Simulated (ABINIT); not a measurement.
Runs of ABINIT 10.8.3 (patched build) on MgSe. It takes space group F-43m (No. 216, cubic). Conventional cell: a = 5.938 Å, b = 5.938 Å, c = 5.938 Å, α = 90.00°, β = 90.00°, γ = 90.00°. Se (site symmetry -43m) is surrounded by 4 Mg at 2.57 Å. Mg (site symmetry -43m) has 4 Se at 2.57 Å as nearest neighbours. The cell comes from a database or a generator and needn't be the stable form of this composition.

```tsv
task	potentials or basis	cell	k mesh	cutoff (eV)	fine-grid cutoff	gap on the mesh (eV)	pressure (GPa)	V0 of scaled cells (Å³/atom)	B0 (GPa)
single point	JTH PAW PBE v2.0	as given	8 × 8 × 8	517	1034.03 eV	(a)	1.2	-	-
single point	JTH PAW PBE v2.0	atoms moved at random, drawn with an rms of 0.05 Å	8 × 8 × 8	517	1034.03 eV	2.60	1.3	-	-
equation of state	SPMS NC PBE v1.0	as given	6 × 6 × 6	925	-	-	-	26.94	45
equation of state	JTH PAW PBE v2.0	as given	8 × 8 × 8	517	1034.03 eV	-	-	26.96	42
equation of state	JTH PAW PBE v2.0	as given	6 × 6 × 6	517	1034.03 eV	-	-	26.96	42
```

Alike in all rows: level PBE; no spin polarisation; smearing fermi-dirac 0.05 eV.

Problem. Fill in the values left out.

Solution. (a) 2.67.

Caveats: pressures at fixed basis lie under the slope of the energies (some runs).

A k mesh can miss the band edges, and the runs leave out spin-orbit coupling on Se.

Wall time of the runs with 2 atoms in the input: PBE single point (2 runs), 15 s to 1.8 min each; PBE equation of state (3 runs), 46 s to 2.7 min each. They ran on one thread of Arm Neoverse V2. Launch command: `abinit run.abi > log 2>&1`. The times give a sense of scale, and aren't a controlled comparison. The hosts were shared, so the times are rough.
